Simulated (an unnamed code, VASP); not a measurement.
Given: the input of a run of VASP 6.6.1 on Ir.

The input INCAR:

```
SYSTEM = Ir
PREC = Accurate
ENCUT = 520
EDIFF = 1E-7
ISMEAR = -1
SIGMA = 0.05
LREAL = .False.
LASPH = .True.
NELM = 80
ALGO = Normal
ISIF = 2
LWAVE = .False.
LCHARG = .False.
GGA = PS
NBANDS = 16
```

Contents of KPOINTS:

```
regular mesh
0
Gamma
  9 9 5
  0 0 0
```

File POSCAR:

```
Ir
1.0
    2.7513778946      0.0000000000      0.0000000000
   -1.3756889473      2.3827631521      0.0000000000
    0.0000000000      0.0000000000      4.3730442000
Ir
2
Direct
    0.3333333333      0.6666666667      0.2500000000
    0.6666666667      0.3333333333      0.7500000000
```

Potentials or basis: VASP PAW PBE potentials, release 64 (Ir).

Command:

```bash
$ cat potpaw_PBE.64/Ir/POTCAR > POTCAR
$ mpirun -np 1 vasp_std > vasp.out
```

Set up the same calculation for the unnamed code. Potentials there: unnamed-code PAW.

As run (the cutoff follows the program's own potentials):

Contents of input.yaml:

```yaml
crystal:
  lattice:
    - [2.7513778946, 0.0, 0.0]
    - [-1.3756889473, 2.3827631521, 0.0]
    - [0.0, 0.0, 4.3730442]
  atoms:
    - { symbol: Ir, position: [0.3333333333, 0.6666666667, 0.25] }
    - { symbol: Ir, position: [0.6666666667, 0.3333333333, 0.75] }
hamiltonian:
  xc: pbesol
  pseudopotentials: { kind: paw }
kpoints:
  mp_grid: { grid: [9, 9, 5] }
scf:
  occupations: { method: fermi_dirac, width: 0.05 }
output:
  forces: true
  stress: true
  eigenvalues: true
```

Potentials or basis: unnamed-code PAW.

Run with:

```console
$ dft run input.yaml --threads 2 --pin off --max-ram 5632MiB --backend cpu --events-out ev --progress --plain --runs-dir out
```

Both were run:

|  | VASP | unnamed code | unnamed code less VASP |
| --- | --- | --- | --- |
| gap on the k mesh at the Fermi level (eV) | none | none | - |
| pressure (GPa) | -4.6 | -5.4 | -0.85 |
| largest component of the traceless stress (GPa) | 6.66 | 6.66 | +0.003 |

A gap of «none» marks a metal or a gap that the smearing closes. The two sets of potentials don't hold the same shells in valence.

Caveats: the PAW data sets were made with another functional, which shifts forces and pressure a little (VASP); the PAW data sets come from PBE, with cores solved anew for the run's functional, which leaves a small shift of forces and pressure (unnamed code). The runs have no spin-orbit coupling, so splittings on Ir are missing.

Time and hardware:

- unnamed code: 0.66 s of wall time on 2 threads of an Intel Xeon Platinum 8375C (Ice Lake), started by `dft run input.yaml --threads 2 --pin off --max-ram 5632MiB --backend cpu --events-out ev --progress --plain --runs-dir out`.

Each time is that of a single run on a shared host, so it is rough. A time includes anything else that the run computed. The unnamed code was a development build.
